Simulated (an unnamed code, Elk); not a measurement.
**How settings move the results for YbZn**

```
Yb Zn
1.0
     3.62900    0.00000    0.00000
     0.00000    3.62900    0.00000
     0.00000    0.00000    3.62900
Yb Zn
1 1
Direct
  0.00000 0.00000 0.00000
  0.50000 0.50000 0.50000
```

Atoms are numbered in the order listed.

The cell is COD entry 1523386, as deposited and not checked against the literature; nothing was relaxed.

Where the f shell is localised, expect the real compound to differ from this run without U.

No spin–orbit coupling, which matters for the heavy atoms here.

Sphere radii of the base run: Yb 2.80, Zn 2.40 bohr.

The calculation used Elk 11.2.3 with local patches, DFT, PBE, all-electron APW+lo, Dirac cores, scalar-relativistic bands.

Sampling and basis: a Γ-centred 8×8×8 k mesh, Fermi–Dirac smearing of 0.0816 eV, R·Kmax = 8 on the mean sphere radius, lmax = 10, no spin polarisation; the unnamed code's LAPW agrees with Elk's plain run of this crystal in finding no gap (where the two part, Elk's levels and gaps are left out). One setting is then changed at a time.

The energy still moves near the base value, so the base itself isn't converged in absolute energy; differences converge sooner.

```tsv
rgkmax	free energy less the base's (meV/atom)	Yb1 1s below the Fermi level (eV)	charge in the sphere of Yb1 (e)	loops	basis size at Γ
8.0 (base)	0.0	61167.01	68.300	20	227
5	2445	61166.93	68.204	20	89
9	?	61167.01	68.303	19	307
5.5	1467	61166.96	68.239	20	113
6.5	441	61167.00	68.280	20	137
7.5	?	61167.01	68.296	18	179
```

Problem. Fill in "free energy less the base's (meV/atom)" for the row "7.5".

Solution. 69.0.

Problem. Fill in "free energy less the base's (meV/atom)" for the row "9".

Solution. -58.8.

Wall-clock times with 2 atoms in the input: unnamed code, 54 s, on one thread of Arm Neoverse N1 or Arm Neoverse V1 (where recorded). Each time covers all that its run computed. Some hosts were shared, so the times are rough. The unnamed code was a development build.
